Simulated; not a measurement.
Perturbing KAuF₄

Base: an entry of the Crystallography Open Database (COD) whose atoms were relaxed with PBE, the cell held.

```xyz
12
Lattice="-2.9950 2.9950 5.6900 2.9950 -2.9950 5.6900 2.9950 2.9950 -5.6900" Properties=species:S:1:pos:R:3 pbc="T T T"
K     0.0000    0.0000    2.8450
K     0.0000    0.0000    8.5350
Au    0.0000    2.9950    0.0000
Au    2.9950    0.0000    0.0000
F     0.9813    3.9763    1.3647
F     2.0137    0.9813    1.3647
F     2.0137   -0.9813    7.0547
F     0.9813    2.0137    7.0547
F     0.9813    2.0137    4.3253
F     2.0137   -0.9813    4.3253
F     2.0137    0.9813   -1.3647
F     0.9813    3.9763   -1.3647
```

Sites (sets of like atoms) are named by element and the number of their first atom in this list.

Computed with an electronic-structure code: DFT, PBE, plane waves and PAW, scalar-relativistic, 420 eV cutoff, Γ-centred 5×5×5 k-points, Fermi–Dirac smearing 0.02 eV.

Gradients in 10²¹ V/m²:

| site | atoms | V_zz base | η base | V_zz variant | η variant |
| --- | --- | --- | --- | --- | --- |
| K | 1, 2 | 0.20 | 0.00 | -0.14 | 0.00 |
| Au | 3, 4 | -29.1 | 0.03 | -23.3 | 0.10 |
| F | 5, 6, 7, 8, 9, … | 22.7 | 0.05 | 22.0 | 0.03 |

**Question.** Which change was made?
A. volume scaled by 0.95, ions at fixed fractional positions
B. atom 3 (Au) moved by 0.15 Å along (0.000, 0.150, 0.000) Å
C. volume scaled by 1.03, ions at fixed fractional positions
D. x and y compressed by 4 %, ions at fixed fractional positions

**Answer.** D. The largest change of V_zz is on Au, from -29.1 to -23.3. In per cent, |V_zz| changes by -20 on Au, -3 on F (all sites that start above 0.5). V_zz changes sign on K (same axis).

Spin–orbit coupling is left out, which by the program's warning shifts gradients at and beside heavy atoms such as Au by some per cent, and by up to a factor of two.
For the variant: At this changed cell the PBE pressure is 8 GPa. The atoms aren't relaxed in the changed cell (largest force 0.8 eV/Å).

Cost: 5 timed runs behind this (inputs of 12 atoms) took 20 to 70 s of wall time each (median 22 s), on one thread of Arm Neoverse V1. Launch command: `dft run input.yaml --threads 1 --pin off --max-ram 3072MiB --backend cpu --events-out ev --progress --plain --runs-dir out`. The hosts were shared, so the times are rough. The program was a development build.
